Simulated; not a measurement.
**Single run: CdNi3N**

Run with:

```bash
dft run input.yaml --threads 1 --pin off --max-ram 2560MiB --backend cpu --events-out ev --progress --plain --runs-dir out
```

The input file (plane waves):

```yaml
crystal:
  lattice:
    - [3.866203, 0.0, 0.0]
    - [0.0, 3.866203, 0.0]
    - [0.0, 0.0, 3.866203]
  atoms:
    - { symbol: Cd, position: [0.0, 0.0, 0.0] }
    - { symbol: Ni, position: [0.0, 0.5, 0.5] }
    - { symbol: Ni, position: [0.5, 0.0, 0.5] }
    - { symbol: Ni, position: [0.5, 0.5, 0.0] }
    - { symbol: "N", position: [0.5, 0.5, 0.5] }
  symmetry: { tolerance: 0.0003 }
kpoints:
  mp_grid: { grid: [5, 5, 5], shift: [0, 0, 0] }
magnetization:
  spin_polarized: false
scf:
  occupations: { method: fermi_dirac }
  max_iter: 1
hamiltonian:
  pseudopotentials: { kind: paw }
  xc: pbe
basis:
  ecutwfc: 420
output:
  forces: true
  stress: true
  eigenvalues: true
```

Origin of the cell: a database entry, scaled a little.

The smearing width isn't typed, so it takes its default of 0.1 eV.

Output (shortened):

```
SCF iter   1: F=—  HF=-26157.958605 eV  Δρ=3.22e-3  dr2=4.44e-3
Error: did not converge after 1 iterations: dr2 = 4.44e-3 (threshold 1.00e-7), under the density mixer `msr1`, which `scf.mixing.algorithm: auto` chose by the deck's other keys (type `scf.mixing.algorithm: msr1` to keep it); […]
```

Q: What went wrong?

A: It holds too few SCF iterations: `scf.max_iter` typed as 1. The run did not converge.

Time: 1.1 s on 1 thread of Arm Neoverse V2, with other jobs on the host, peak memory 0.28 GiB, from the program's own first density.
